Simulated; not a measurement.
## GaP: Ga vacancy

These are results of DFT PBE, scalar-relativistic, plane waves, PAW, not measurements. (420 eV cutoff, 1×1×1 k-mesh, Gaussian smearing of 0.01 eV, collinear spin)

Host crystal, relaxed:

```xyz
4
Lattice="3.8811 0.0000 0.0000 -1.9405 3.3611 0.0000 0.0000 0.0000 6.3938" Properties=species:S:1:pos:R:3 pbc="T T T"
Ga    1.9405    1.1204    3.1966
Ga    0.0000    2.2408   -0.0003
P     1.9405    1.1204    5.5885
P     0.0000    2.2408    2.3916
```

Supercell of 16 atoms, rows in host cell vectors: 0 0 1; -2 0 0; 0 -2 0. Atoms relax at the host's cell, keeping the symmetry that the supercell leaves at the site. The cell is small, so energies carry finite-size errors of tenths of an eV. The zone centre alone is far too coarse a mesh for this cell, so the numbers show that error and aren't the defect's converged properties. The host's Kohn–Sham gap is 1.29 eV.

Defect: Ga vacancy, charge -1.

Command:

```bash
dft run input.yaml --threads 4 --pin off --max-ram 10240MiB --backend cpu --events-out ev --progress --plain --runs-dir out
```

The input:

```yaml
crystal:
  lattice:
    - [0.0, 0.0, 6.3938253771]
    - [-7.7621949439, 0.0, 0.0]
    - [3.881097472, -6.7222580106, 0.0]
  atoms:
    - { symbol: Ga, position: [0.5004076944, 0.1686809617, 0.8343404808] }
    - { symbol: Ga, position: [0.5004076944, 0.6656595192, 0.3313190383] }
    - { symbol: Ga, position: [0.5004076944, 0.6656595192, 0.8343404808] }
    - { symbol: Ga, position: [0.9989050066, 0.3270534319, 0.1729465681] }
    - { symbol: Ga, position: [0.9989050066, 0.3270534319, 0.6541068638] }
    - { symbol: Ga, position: [0.9989050066, 0.8458931362, 0.1729465681] }
    - { symbol: Ga, position: [0.9973344672, 0.8333333333, 0.6666666667] }
    - { symbol: P, position: [0.8318338035, 0.1666666667, 0.3333333333], spin: 0.5 }
    - { symbol: P, position: [0.88154368, 0.1688591516, 0.8344295758] }
    - { symbol: P, position: [0.88154368, 0.6655704242, 0.3311408484] }
    - { symbol: P, position: [0.88154368, 0.6655704242, 0.8344295758] }
    - { symbol: P, position: [0.3806578703, 0.3307473647, 0.1692526353], spin: 0.5 }
    - { symbol: P, position: [0.3806578703, 0.3307473647, 0.6614947295], spin: 0.5 }
    - { symbol: P, position: [0.3806578703, 0.8385052705, 0.1692526353], spin: 0.5 }
    - { symbol: P, position: [0.3783386364, 0.8333333333, 0.6666666667] }
  host:
    lattice:
      - [3.881097472, 0.0, 0.0]
      - [-1.940548736, 3.3611290053, 0.0]
      - [0.0, 0.0, 6.3938253771]
    atoms:
      - { symbol: Ga, position: [0.6666666667, 0.3333333333, 0.4999503391] }
      - { symbol: Ga, position: [0.3333333333, 0.6666666667, -4.96609e-05] }
      - { symbol: P, position: [0.6666666667, 0.3333333333, 0.8740496609] }
      - { symbol: P, position: [0.3333333333, 0.6666666667, 0.3740496609] }
total_charge: -1
basis:
  ecutwfc: 420
  xc_grid: 2
kpoints:
  mp_grid: { grid: [1, 1, 1], shift: [0.0, 0.0, 0.0] }
hamiltonian:
  xc: pbe
scf:
  occupations: { method: gaussian, width: 0.01 }
output:
  forces: true
  stress: false
  eigenvalues: true
  populations: true
  charged_corrections:
    defect_position: [0.49995034, 0.16666667, 0.33333333]
    epsilon: [[12.175, 0.0, 0.0], [0.0, 12.175, 0.0], [0.0, 0.0, 12.9624]]
magnetization:
  spin_polarized: true
relax:
  adjacent_minimum: "off"
  f_tol: 0.025
  max_steps: 45
```

From the output:

```
Warning: RAYON_NUM_THREADS=4 ignored (pool sized by the plan → 4); use --threads N
Crystal: 15 atoms, lattice volume = 333.626 Å³
Basis set: ecut = 420 eV, 6459 PW (Γ), exchange–correlation on 90×108×108 points (8 copies of the dense FFT grid, shifted against one another)
Bands: 82, of which v1, the nominal top of the filled ones, is band 66 counted from 1 (65 counted from 0)
Symmetry: 6 space group operations
Space group: P3m1 (ITA 156), of the structure as read, at distance tolerance 6.9e-5 Å
k-points: 1
relax step   1: F+E_penalty+E_count = -32517.55553455 eV  Δ(F+E_penalty+E_count) = +0.000e0 eV  max|allowed force component| = 4.183e-1 eV/Å  Δτ_max = 0.0000 Å
relax step   2: F+E_penalty+E_count = -32517.62985953 eV  Δ(F+E_penalty+E_count) = -7.432e-2 eV  max|allowed force component| = 1.713e-1 eV/Å  Δτ_max = 0.0614 Å
relax step   3: F+E_penalty+E_count = -32517.64270735 eV  Δ(F+E_penalty+E_count) = -1.285e-2 eV  max|allowed force component| = 4.437e-2 eV/Å  Δτ_max = 0.0195 Å
relax step   4: F+E_penalty+E_count = -32517.64311096 eV  Δ(F+E_penalty+E_count) = -4.036e-4 eV  max|allowed force component| = 1.238e-2 eV/Å  Δτ_max = 0.0059 Å
SCF converged after 6 iterations
Free energy (F): -32517.643111 eV
E sigma→0 (E₀):  -32517.643111 eV
Fermi energy:    6.722878 eV
```

The relaxation gained 0.09 eV in 4 steps. The run took 9.8 s on 4 threads of Intel(R) Xeon(R) Processor @ 2.70GHz, with other jobs on the host, peak memory 0.57 GiB.